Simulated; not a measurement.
Trial structure of Fe₂Si, not yet relaxed:

Space group P6/mmm (No. 191). a = 3.836 Å, b = 3.836 Å, c = 5.923 Å, α = 90.00°, β = 90.00°, γ = 120.00°
```tsv
atom	site	symmetry	x	y	z
Fe	2e	6mm	0.0000	0.0000	0.7473
Fe	2c	-6m2	0.3333	0.6667	0.0000
Si	2d	-6m2	0.3333	0.6667	0.5000
```

All numbers below come from DFT PBE, scalar-relativistic, plane waves, PAW. Cutoff 420 eV; k points 6×6×4 on the computed 6-atom cell (Γ-centred); Gaussian smearing, width 0.10 eV; collinear spin from starting moments 4.0 4.0 4.0 4.0 0.0 0.0 μB.

Formation energies are uncorrected and refer to the elements' standard structures at the same level.

Q: What does a single point on this coarse mesh give?

A: The pressure is -0.5 GPa (the mean over three directions, positive in compression), the largest force is 0.15 eV/Å, and the energy is +0.43 eV/atom against the elements. The shortest distance is 2.21 Å.

Q: How much does it gain on relaxing, and where does it end?

A: Relaxing gains about 0.38 eV/atom (the start's value is from the coarse mesh, so the gain is rough) in 13 ionic steps and ends at +0.05 eV/atom on the finer mesh. The symmetry stays P6/mmm (No. 191). The volume per atom shrinks by 9.0 %, from 12.6 to 11.4 Å³. The shortest distance goes from 2.21 Å (Fe–Fe and Si–Si) to 2.34 Å (Fe–Fe). The ratio c/a of the conventional cell changes by a factor of 0.76. Conventional cell: a = 4.073 Å, c = 4.780 Å. Fe on a site of symmetry 6mm is surrounded by 2 Fe at 2.34–2.44 Å, 6 Si at 2.63 Å and 6 Fe at 2.65 Å; Fe on a site of symmetry -6m2 has 3 Fe at 2.35 Å, 2 Si at 2.39 Å and 6 Fe at 2.65 Å; Si has 3 Si at 2.35 Å, 2 Fe at 2.39 Å and 6 Fe at 2.63 Å.

The last run used collinear spin, a 12×12×8 mesh (in the run's order of axes) for its 6-atom cell and Gaussian smearing of 0.10 eV. The magnetic state reached may not be the lowest. The relaxation can't lower the symmetry of the start. A structure relaxed within its symmetry needn't be a true minimum. Another cell of Fe2Si relaxed alike, in P-3m1 (a cell as deposited in COD), lies 0.43 eV/atom lower, so this cell isn't the stable form at this level.

Wall time of the runs with 6 atoms in the input, where recorded: PBE single point, 30 s; PBE cell relaxation (3 runs), 4.2 to 9.7 min each. They ran on one thread of Intel Xeon at 2.5 GHz (Skylake/Cascade Lake). Launch command: `dft run input.yaml --threads 1 --pin off --max-ram 2560MiB --backend cpu --events-out ev --progress --plain --runs-dir out`. Each time covers all that its run computed. The hosts were shared, and the program was a development build.
